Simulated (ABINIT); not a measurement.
Crystal: TiAs.

```
As Ti
1.0
     3.68019    0.00000    0.00000
    -1.84009    3.18714    0.00000
     0.00000    0.00000    6.02367
As Ti
2 2
Direct
  0.33333 0.66667 0.25000
  0.66667 0.33333 0.75000
  0.00000 0.00000 0.00000
  0.00000 0.00000 0.50000
```

The cell is a database's computed one.

```yaml
Program: ABINIT 10.8.3 (patched build)
Task: relaxation of cell and atoms
Functional: LDA
Potentials_or_basis: JTH PAW LDA v2.0
Cutoff: 408 eV
k_mesh: 8 × 8 × 5
Occupations: fermi-dirac, width 0.05 eV
Spin: no spin polarisation
```

At the start: pressure -6.5 GPa; volume 17.66 Å³/atom.

How do energy, volume and symmetry change on relaxing?

Over 8 steps the energy falls by 22.8 meV/atom and the volume is 16.67 Å³/atom (-5.6 %); space group P6_3/mmc (No. 194, to 0.05 Å).

The path:
```
step  energy change (eV)  largest force (eV/Å)  pressure (GPa)  volume (Å³)
   1              0.0000                0.0000           -6.49        70.65
   2             -0.0474                0.0000           -4.24        69.26
   3             -0.0809                0.0000            0.45        66.75
   4             -0.0824                0.0000            0.16        66.86
   5             -0.0887                0.0000           -0.59        67.09
   6             -0.0908                0.0000           -0.43        66.92
   7             -0.0912                0.0000           -0.10        66.72
   8             -0.0912                0.0000           -0.01        66.67
```

Final structure:
```yaml
crystal:
  lattice:
    - [3.56298, 0.00000, 0.00000]
    - [-1.78149, 3.08563, 0.00000]
    - [0.00000, 0.00000, 6.06436]
  atoms:
    - { symbol: As, position: [0.33333, 0.66667, 0.25000] }
    - { symbol: As, position: [0.66667, 0.33333, 0.75000] }
    - { symbol: Ti, position: [0.00000, 0.00000, 0.00000] }
    - { symbol: Ti, position: [0.00000, 0.00000, 0.50000] }
```

Cost: the LDA cell relaxation behind this (4 atoms in its input) took 7.7 min on one thread of Intel Xeon Platinum 8488C (Sapphire Rapids). Launch command: `abinit run.abi > log 2>&1`. The host was shared with other jobs.
